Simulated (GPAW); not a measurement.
# SnO (P4/nmm) in GPAW: notebook

Aim: see how the results for SnO move with the level of theory and the settings. Levels: PBEsol, PBEsol+D3. Tasks: relaxation of cell and atoms.

Everything below comes from runs of GPAW 26.7.0. Logs are shortened: lines on timing, memory, paths and dates and some standing lists are left out, and cuts for length are marked. The log counts tension as positive stress, the text compression.

**1. Starting point**

Symmetry: P4/nmm, No. 129, tetragonal system. Conventional cell: a = 3.814 Å, b = 3.814 Å, c = 4.887 Å, α = 90.00°, β = 90.00°, γ = 90.00°. Around Sn (site symmetry 4mm) lie 4 O at 2.23 Å. O (site symmetry -4m2) is surrounded by 4 Sn at 2.23 Å.

The cell is a database's computed one.

**2. Relaxation of cell and atoms, PBEsol**

File run.py:

```python
from ase import Atoms
from ase.filters import FrechetCellFilter
from ase.io import write
from ase.optimize import BFGS
from gpaw import GPAW, PW, setup_paths

setup_paths.insert(0, '.')

atoms = Atoms(['Sn', 'Sn', 'O', 'O'],
              cell=[[3.81369522, 0.0, 0.0],
                    [0.0, 3.81369522, 0.0],
                    [0.0, 0.0, 4.8869133]],
              scaled_positions=[[0.5, 0.0, 0.76462614],
                                [0.0, 0.5, 0.23537386],
                                [0.0, 0.0, 0.0],
                                [0.5, 0.5, 0.0]],
              pbc=True)

calc = GPAW(mode=PW(800),
            xc='PBEsol',
            kpts={'size': (5, 5, 4), 'gamma': True},
            occupations={'name': 'fermi-dirac', 'width': 0.05},
            nbands=33,
            convergence={'density': 1e-05, 'forces': 0.0001},
            maxiter=150,
            txt='gpaw.txt')
atoms.calc = calc
opt = BFGS(FrechetCellFilter(atoms), trajectory='relax.traj', logfile='-')
done = opt.run(fmax=0.02, steps=60)
calc.write('gs.gpw')
write('result.traj', atoms)
print('Converged:', done)
print('Cell:', atoms.cell.cellpar().round(4))
print('Volume:', round(atoms.get_volume(), 4))
print(atoms.get_scaled_positions().round(5))
```

Potentials or basis: PAW data sets generated in the run's folder for this functional, pw.

Command:

```
> gpaw-setup -f PBEsol O Sn
> OMP_NUM_THREADS=1 python run.py
```

gpaw.txt:

```text
__  _  _
 | _ |_)|_||  |
 |__||  | ||/\| - 26.7.0

Input parameters:
  mode=PW(ecut=800.0),
  convergence={'density': 1e-05, 'forces': 0.0001},
  kpts=MonkhorstPack(size=(5, 5, 4), gamma=True),
  maxiter=150,
  nbands=33,
  occupations=Occupations(name='fermi-dirac', width=0.05),
  xc=XC(name='PBEsol')

Diagonalizing LCAO Hamiltonian
Converting LCAO to pw mode
   .--------.
  /|        |
 * |        |
 | | Sn     |
 | |        |
 | |        |
 |Sn--------.
 |/    O   /
 O--------*

Atoms  # Å, Bohr magnetons
|   | symbol |        x |        y |        z |    initial magnetic moments |
|---|--------|----------|----------|----------|-----------------------------|
| 0 |     Sn | 1.906848 | 0.000000 | 3.736662 | ( 0.0000,  0.0000,  0.0000) |
| 1 |     Sn | 0.000000 | 1.906848 | 1.150252 | ( 0.0000,  0.0000,  0.0000) |
| 2 |      O | 0.000000 | 0.000000 | 0.000000 | ( 0.0000,  0.0000,  0.0000) |
| 3 |      O | 1.906848 | 1.906848 | 0.000000 | ( 0.0000,  0.0000,  0.0000) |

Unit cell  # Å
| periodic |        x |        y |        z |  lengths |    angles |
|----------|----------|----------|----------|----------|-----------|
|      yes | 3.813695 | 0.000000 | 0.000000 | 3.813695 | 90.000000 |
|      yes | 0.000000 | 3.813695 | 0.000000 | 3.813695 | 90.000000 |
|      yes | 0.000000 | 0.000000 | 4.886913 | 4.886913 | 90.000000 |

Number of symmetries: 8
Symmetry operations  # r_c * U_cc + t_c -> r_c
|   | kind |            matrix            |
|---|------|------------------------------|
| 0 |  E   |  1, 0, 0,  0, 1, 0,  0, 0, 1 |
| 1 |  σ   |  1, 0, 0,  0,-1, 0,  0, 0, 1 |
| 2 |  C2  |  0, 1, 0,  1, 0, 0,  0, 0,-1 |
| 3 |  S4  |  0, 1, 0, -1, 0, 0,  0, 0,-1 |
| 4 |  S4  |  0,-1, 0,  1, 0, 0,  0, 0,-1 |
| 5 |  C2  |  0,-1, 0, -1, 0, 0,  0, 0,-1 |
| 6 |  σ   | -1, 0, 0,  0, 1, 0,  0, 0, 1 |
| 7 |  C2  | -1, 0, 0,  0,-1, 0,  0, 0, 1 |
[... 193 lines left out ...]
Gap: 0.547 eV
Transition (v -> c):
  (s=0, k=0, n=19, [0.00, 0.00, 0.00]) -> (s=0, k=15, n=20, [0.40, 0.40, 0.00])
Direct/indirect transitions are different
Direct gap: 1.986 eV
Transition at: (s=0, k=0, n=19, [0.00, 0.00, 0.00])

Stress tensor  # eV/Ang^3
|        x |        y |        z |
|----------|----------|----------|
| 0.007944 | 0.000000 | 0.000000 |
| 0.000000 | 0.007944 | 0.000000 |
| 0.000000 | 0.000000 | 0.006468 |

Forces  # eV/Ang
|        x |       y |        z |
|----------|---------|----------|
|  0.00000 | 0.00000 | -0.01582 |  # Sn   0
|  0.00000 | 0.00000 |  0.01582 |  # Sn   1
| -0.00000 | 0.00000 |  0.00000 |  # O    2
|  0.00000 | 0.00000 |  0.00000 |  # O    3

Interpolating wave functions to new cell
   .--------.
  /|        |
 * |        |
 | |  Sn    |
 | |        |
 | |        |
 |Sn--------.
 |/    O   /
 O--------*

Atoms  # Å, Bohr magnetons
|   | symbol |         x |        y |        z |    initial magnetic moments |
|---|--------|-----------|----------|----------|-----------------------------|
| 0 |     Sn |  1.905887 | 0.000000 | 3.734902 | ( 0.0000,  0.0000,  0.0000) |
| 1 |     Sn |  0.000000 | 1.905887 | 1.150005 | ( 0.0000,  0.0000,  0.0000) |
| 2 |      O | -0.000000 | 0.000000 | 0.000000 | ( 0.0000,  0.0000,  0.0000) |
| 3 |      O |  1.905887 | 1.905887 | 0.000000 | ( 0.0000,  0.0000,  0.0000) |

Unit cell  # Å
| periodic |        x |        y |        z |  lengths |    angles |
|----------|----------|----------|----------|----------|-----------|
|      yes | 3.811773 | 0.000000 | 0.000000 | 3.811773 | 90.000000 |
|      yes | 0.000000 | 3.811773 | 0.000000 | 3.811773 | 90.000000 |
|      yes | 0.000000 | 0.000000 | 4.884908 | 4.884908 | 90.000000 |

Number of symmetries: 8
Symmetry operations  # r_c * U_cc + t_c -> r_c
|   | kind |            matrix            |
|---|------|------------------------------|
| 0 |  E   |  1, 0, 0,  0, 1, 0,  0, 0, 1 |
| 1 |  σ   |  1, 0, 0,  0,-1, 0,  0, 0, 1 |
| 2 |  C2  |  0, 1, 0,  1, 0, 0,  0, 0,-1 |
| 3 |  S4  |  0, 1, 0, -1, 0, 0,  0, 0,-1 |
| 4 |  S4  |  0,-1, 0,  1, 0, 0,  0, 0,-1 |
| 5 |  C2  |  0,-1, 0, -1, 0, 0,  0, 0,-1 |
| 6 |  σ   | -1, 0, 0,  0, 1, 0,  0, 0, 1 |
| 7 |  C2  | -1, 0, 0,  0,-1, 0,  0, 0, 1 |
[... 190 lines left out ...]
Gap: 0.540 eV
Transition (v -> c):
  (s=0, k=0, n=19, [0.00, 0.00, 0.00]) -> (s=0, k=15, n=20, [0.40, 0.40, 0.00])
Direct/indirect transitions are different
Direct gap: 1.989 eV
Transition at: (s=0, k=0, n=19, [0.00, 0.00, 0.00])

Stress tensor  # eV/Ang^3
|        x |        y |        z |
|----------|----------|----------|
| 0.007121 | 0.000000 | 0.000000 |
| 0.000000 | 0.007121 | 0.000000 |
| 0.000000 | 0.000000 | 0.005931 |

Forces  # eV/Ang
|       x |       y |        z |
|---------|---------|----------|
| 0.00000 | 0.00000 | -0.03033 |  # Sn   0
| 0.00000 | 0.00000 |  0.03033 |  # Sn   1
| 0.00000 | 0.00000 |  0.00000 |  # O    2
| 0.00000 | 0.00000 |  0.00000 |  # O    3

Interpolating wave functions to new cell

            Sn

        Sn
             O
       O

Atoms  # Å, Bohr magnetons
|   | symbol |         x |         y |         z |    initial magnetic moments |
|---|--------|-----------|-----------|-----------|-----------------------------|
| 0 |     Sn |  1.895257 | -0.000000 |  3.712549 | ( 0.0000,  0.0000,  0.0000) |
| 1 |     Sn |  0.000000 |  1.895257 |  1.149711 | ( 0.0000,  0.0000,  0.0000) |
| 2 |      O | -0.000000 | -0.000000 | -0.000000 | ( 0.0000,  0.0000,  0.0000) |
| 3 |      O |  1.895257 |  1.895257 | -0.000000 | ( 0.0000,  0.0000,  0.0000) |
[... 211 lines left out ...]
Gap: 0.448 eV
Transition (v -> c):
  (s=0, k=0, n=19, [0.00, 0.00, 0.00]) -> (s=0, k=15, n=20, [0.40, 0.40, 0.00])
Direct/indirect transitions are different
Direct gap: 2.018 eV
Transition at: (s=0, k=0, n=19, [0.00, 0.00, 0.00])

Stress tensor  # eV/Ang^3
|         x |         y |        z |
|-----------|-----------|----------|
| -0.001597 |  0.000000 | 0.000000 |
|  0.000000 | -0.001597 | 0.000000 |
|  0.000000 |  0.000000 | 0.001021 |

Forces  # eV/Ang
|       x |       y |        z |
|---------|---------|----------|
| 0.00000 | 0.00000 | -0.14799 |  # Sn   0
| 0.00000 | 0.00000 |  0.14799 |  # Sn   1
| 0.00000 | 0.00000 |  0.00000 |  # O    2
| 0.00000 | 0.00000 |  0.00000 |  # O    3

Interpolating wave functions to new cell

            Sn

        Sn
             O
       O

Atoms  # Å, Bohr magnetons
|   | symbol |         x |        y |         z |    initial magnetic moments |
|---|--------|-----------|----------|-----------|-----------------------------|
| 0 |     Sn |  1.893788 | 0.000000 |  3.706803 | ( 0.0000,  0.0000,  0.0000) |
| 1 |     Sn |  0.000000 | 1.893788 |  1.151602 | ( 0.0000,  0.0000,  0.0000) |
| 2 |      O | -0.000000 | 0.000000 | -0.000000 | ( 0.0000,  0.0000,  0.0000) |
| 3 |      O |  1.893788 | 1.893788 |  0.000000 | ( 0.0000,  0.0000,  0.0000) |

Unit cell  # Å
| periodic |        x |         y |        z |  lengths |    angles |
|----------|----------|-----------|----------|----------|-----------|
|      yes | 3.787576 | -0.000000 | 0.000000 | 3.787576 | 90.000000 |
|      yes | 0.000000 |  3.787576 | 0.000000 | 3.787576 | 90.000000 |
|      yes | 0.000000 |  0.000000 | 4.858405 | 4.858405 | 90.000000 |

Number of symmetries: 8
Symmetry operations  # r_c * U_cc + t_c -> r_c
|   | kind |            matrix            |
|---|------|------------------------------|
| 0 |  E   |  1, 0, 0,  0, 1, 0,  0, 0, 1 |
| 1 |  σ   |  1, 0, 0,  0,-1, 0,  0, 0, 1 |
| 2 |  C2  |  0, 1, 0,  1, 0, 0,  0, 0,-1 |
| 3 |  S4  |  0, 1, 0, -1, 0, 0,  0, 0,-1 |
| 4 |  S4  |  0,-1, 0,  1, 0, 0,  0, 0,-1 |
| 5 |  C2  |  0,-1, 0, -1, 0, 0,  0, 0,-1 |
| 6 |  σ   | -1, 0, 0,  0, 1, 0,  0, 0, 1 |
| 7 |  C2  | -1, 0, 0,  0,-1, 0,  0, 0, 1 |

BZ-sampling:
  Number of BZ points: 100
  Number of IBZ points: 18
[... 170 lines left out ...]
|         16 |         3.181 |     2.000 |
|         17 |         3.499 |     2.000 |
[... 8 lines left out ...]
|         26 |        13.471 |     0.000 |
|         27 |        13.848 |     0.000 |
|        ... |               |           |
|         32 |        22.383 |     0.000 |

Gap: 0.421 eV
Transition (v -> c):
  (s=0, k=0, n=19, [0.00, 0.00, 0.00]) -> (s=0, k=15, n=20, [0.40, 0.40, 0.00])
Direct/indirect transitions are different
Direct gap: 2.026 eV
Transition at: (s=0, k=0, n=19, [0.00, 0.00, 0.00])

Stress tensor  # eV/Ang^3
|         x |         y |         z |
|-----------|-----------|-----------|
| -0.002207 |  0.000000 | -0.000000 |
|  0.000000 | -0.002207 |  0.000000 |
| -0.000000 |  0.000000 |  0.001338 |

Forces  # eV/Ang
|        x |        y |        z |
|----------|----------|----------|
|  0.00000 | -0.00000 | -0.12690 |  # Sn   0
|  0.00000 |  0.00000 |  0.12690 |  # Sn   1
| -0.00000 |  0.00000 |  0.00000 |  # O    2
|  0.00000 | -0.00000 |  0.00000 |  # O    3

Interpolating wave functions to new cell

            Sn

        Sn
             O
       O

Atoms  # Å, Bohr magnetons
|   | symbol |         x |        y |         z |    initial magnetic moments |
|---|--------|-----------|----------|-----------|-----------------------------|
| 0 |     Sn |  1.890521 | 0.000000 |  3.687363 | ( 0.0000,  0.0000,  0.0000) |
| 1 |     Sn |  0.000000 | 1.890521 |  1.159526 | ( 0.0000,  0.0000,  0.0000) |
| 2 |      O | -0.000000 | 0.000000 | -0.000000 | ( 0.0000,  0.0000,  0.0000) |
| 3 |      O |  1.890521 | 1.890521 |  0.000000 | ( 0.0000,  0.0000,  0.0000) |

Unit cell  # Å
| periodic |        x |        y |        z |  lengths |    angles |
|----------|----------|----------|----------|----------|-----------|
|      yes | 3.781041 | 0.000000 | 0.000000 | 3.781041 | 90.000000 |
|      yes | 0.000000 | 3.781041 | 0.000000 | 3.781041 | 90.000000 |
|      yes | 0.000000 | 0.000000 | 4.846889 | 4.846889 | 90.000000 |

Number of symmetries: 8
Symmetry operations  # r_c * U_cc + t_c -> r_c
|   | kind |            matrix            |
|---|------|------------------------------|
| 0 |  E   |  1, 0, 0,  0, 1, 0,  0, 0, 1 |
| 1 |  σ   |  1, 0, 0,  0,-1, 0,  0, 0, 1 |
| 2 |  C2  |  0, 1, 0,  1, 0, 0,  0, 0,-1 |
| 3 |  S4  |  0, 1, 0, -1, 0, 0,  0, 0,-1 |
| 4 |  S4  |  0,-1, 0,  1, 0, 0,  0, 0,-1 |
| 5 |  C2  |  0,-1, 0, -1, 0, 0,  0, 0,-1 |
| 6 |  σ   | -1, 0, 0,  0, 1, 0,  0, 0, 1 |
| 7 |  C2  | -1, 0, 0,  0,-1, 0,  0, 0, 1 |
[... 176 lines left out ...]
|         16 |         3.250 |     2.000 |
|         17 |         3.602 |     2.000 |
[... 8 lines left out ...]
|         26 |        13.492 |     0.000 |
|         27 |        13.868 |     0.000 |
|        ... |               |           |
|         32 |        22.484 |     0.000 |

Gap: 0.332 eV
Transition (v -> c):
  (s=0, k=0, n=19, [0.00, 0.00, 0.00]) -> (s=0, k=15, n=20, [0.40, 0.40, 0.00])
Direct/indirect transitions are different
Direct gap: 2.050 eV
Transition at: (s=0, k=0, n=19, [0.00, 0.00, 0.00])

Stress tensor  # eV/Ang^3
|         x |         y |         z |
|-----------|-----------|-----------|
| -0.002377 |  0.000000 |  0.000000 |
|  0.000000 | -0.002377 | -0.000000 |
|  0.000000 | -0.000000 |  0.004036 |

Forces  # eV/Ang
|       x |        y |        z |
|---------|----------|----------|
| 0.00000 |  0.00000 | -0.00596 |  # Sn   0
| 0.00000 |  0.00000 |  0.00596 |  # Sn   1
| 0.00000 |  0.00000 |  0.00000 |  # O    2
| 0.00000 | -0.00000 | -0.00000 |  # O    3

Interpolating wave functions to new cell

            Sn

        Sn
             O
       O
[... 1190 lines left out ...]
|         16 |         3.412 |     2.000 |
|         17 |         3.729 |     2.000 |
[... 8 lines left out ...]
|         26 |        13.568 |     0.000 |
|         27 |        13.916 |     0.000 |
|        ... |               |           |
|         32 |        22.752 |     0.000 |

Gap: 0.281 eV
Transition (v -> c):
  (s=0, k=0, n=19, [0.00, 0.00, 0.00]) -> (s=0, k=15, n=20, [0.40, 0.40, 0.00])
Direct/indirect transitions are different
Direct gap: 1.962 eV
Transition at: (s=0, k=15, n=19, [0.40, 0.40, 0.00])

Stress tensor  # eV/Ang^3
|         x |        y |         z |
|-----------|----------|-----------|
|  0.001428 | 0.000000 | -0.000000 |
|  0.000000 | 0.001428 |  0.000000 |
| -0.000000 | 0.000000 |  0.001950 |

Forces  # eV/Ang
|       x |        y |        z |
|---------|----------|----------|
| 0.00000 | -0.00000 |  0.06386 |  # Sn   0
| 0.00000 |  0.00000 | -0.06386 |  # Sn   1
| 0.00000 |  0.00000 | -0.00000 |  # O    2
| 0.00000 | -0.00000 |  0.00000 |  # O    3

Interpolating wave functions to new cell

            Sn

        Sn
             O
       O
[... 203 lines left out ...]
|         16 |         3.417 |     2.000 |
|         17 |         3.725 |     2.000 |
[... 8 lines left out ...]
|         26 |        13.594 |     0.000 |
|         27 |        13.938 |     0.000 |
|        ... |               |           |
|         32 |        22.736 |     0.000 |

Gap: 0.294 eV
Transition (v -> c):
  (s=0, k=0, n=19, [0.00, 0.00, 0.00]) -> (s=0, k=15, n=20, [0.40, 0.40, 0.00])
Direct/indirect transitions are different
Direct gap: 1.964 eV
Transition at: (s=0, k=15, n=19, [0.40, 0.40, 0.00])

Stress tensor  # eV/Ang^3
|         x |        y |         z |
|-----------|----------|-----------|
|  0.000393 | 0.000000 | -0.000000 |
|  0.000000 | 0.000393 |  0.000000 |
| -0.000000 | 0.000000 |  0.000246 |

Forces  # eV/Ang
|        x |        y |        z |
|----------|----------|----------|
|  0.00000 | -0.00000 |  0.01288 |  # Sn   0
|  0.00000 |  0.00000 | -0.01288 |  # Sn   1
|  0.00000 | -0.00000 | -0.00000 |  # O    2
| -0.00000 |  0.00000 |  0.00000 |  # O    3

# Writing to gs.gpw (mode='')
```

Wall time 5.4 min (1 thread of Arm Neoverse V1, shared host); peak memory 0.32 GiB.

Results:

```yaml
Free_energy: -25.1209 eV
Relaxed_volume: 17.07 Å³/atom
Relaxed_cell: a = 3.795 Å, b = 3.795 Å, c = 4.741 Å, α = 90.00°, β = 90.00°, γ = 90.00°
Space_group_after_relaxing_to_0.05_Å: P4/nmm (No. 129)
Energy_gained_by_relaxing: 2.2 meV/atom
Ionic_steps: 11
Pressure_after_relaxing: -0.1 GPa
Largest_force_after_relaxing: 0.013 eV/Å
Band_gap_on_the_k_mesh: 0.29 eV, indirect (least direct gap 1.96 eV)
```

Forces in eV/Å, atoms in the order of the input:
```
Sn   0.000  0.000  0.013
Sn   0.000  0.000 -0.013
O    0.000  0.000  0.000
O    0.000  0.000  0.000
```

The path:
```tsv
step	energy change (eV)	largest force (eV/Å)	pressure (GPa)	volume (Å³)
1	0.0000	0.0158	-1.19	71.08
2	-0.0007	0.0303	-1.08	70.98
3	-0.0043	0.1480	0.12	69.86
4	-0.0048	0.1269	0.16	69.70
5	-0.0057	0.0060	0.04	69.29
6	-0.0059	0.0130	-0.03	69.28
7	-0.0064	0.0659	-0.26	69.21
8	-0.0071	0.1029	-0.42	69.03
9	-0.0081	0.1098	-0.45	68.65
10	-0.0086	0.0639	-0.26	68.35
11	-0.0088	0.0129	-0.06	68.28
```

Final structure:
```xyz
4
Lattice="3.7949 0.0000 0.0000 0.0000 3.7949 0.0000 0.0000 0.0000 4.7410" Properties=species:S:1:pos:R:3 pbc="T T T"
Sn    1.8974    0.0000    3.5888
Sn    0.0000    1.8974    1.1522
O     0.0000    0.0000    0.0000
O     1.8974    1.8974    0.0000
```

Caveat: the real-space grid changes only in steps as the cell moves; spin-orbit coupling is left out, which moves the levels of the heavy elements; an odd mesh through Γ misses points on the zone boundary, where band edges often lie.

(Part 1 of 2 ends here.)
